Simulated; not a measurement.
GaP: computed properties

Method: DFT r2SCAN, scalar-relativistic, plane waves, PAW.

Plane waves to 500 eV, a k mesh through Γ of 12×12×4 on the computed 4-atom cell and Gaussian smearing (0.02 eV); no spin polarisation.

The structure is relaxed at this level of theory with its symmetry kept. This wurtzite form isn't the usual stable structure of the compound.

```cif
data_structure
_symmetry_space_group_name_H-M 'P6_3mc'
_symmetry_Int_Tables_number 186
_cell_length_a 3.8415
_cell_length_b 3.8415
_cell_length_c 6.3374
_cell_angle_alpha 90.000
_cell_angle_beta 90.000
_cell_angle_gamma 120.000
_cell_volume 80.99
loop_
_atom_site_label
_atom_site_type_symbol
_atom_site_symmetry_multiplicity
_atom_site_Wyckoff_symbol
_atom_site_fract_x
_atom_site_fract_y
_atom_site_fract_z
_atom_site_occupancy
Ga1 Ga 2 b 0.66667 0.33333 0.50013 1
P1 P 2 b 0.66667 0.33333 0.87387 1
```

(1) Formation energy from the elements' standard states (uncorrected)?

(2) Generalised Kohn–Sham band gap?

(3) Löwdin character of the top 1 eV of the valence band?

(4) Löwdin character of the lowest 1 eV of the conduction band?

(5) Electron masses at the edge by Cartesian direction of the standard setting (m_e; degenerate bands sorted by energy; no spin-orbit coupling)?

(6) Hole masses at the edge by Cartesian direction of the standard setting (m_e; degenerate bands sorted by energy; no spin-orbit coupling)?

(7) Bulk modulus?

(8) Its pressure derivative?

(9) Bader charges (e)?

Answers

(1) -0.517 eV/atom.

(2) 1.74 eV, direct at Γ.

(3) P 3p 79 %, Ga 4p 18 %.

(4) Ga 4p 30 %, Ga 4s 24 %, P 3p 19 %, P 3s 15 %, unprojected 11 %.

(5) x: 0.13; y: 0.13; z: 1.1.

(6) x: 0.91, 0.12; y: 0.91, 0.12; z: 0.87, 0.87.

(7) 87 GPa.

(8) 4.4.

(9) Ga (2 in the cell) 0.92, P (2 in the cell) -0.92.

Time and hardware: 9 of the runs behind this (inputs of 4 atoms) took 19 s to 2.4 min of wall time each (median 53 s), on one thread of Arm Neoverse V1 or Intel Xeon 6975P-C (Granite Rapids), where recorded. Of these: r2SCAN cell relaxation, 32 s; r2SCAN fixed-volume relaxation (4 runs), 53 to 80 s each; r2SCAN single point, 2.4 min. This isn't a like-for-like benchmark. Some hosts were shared, and the program was a development build.
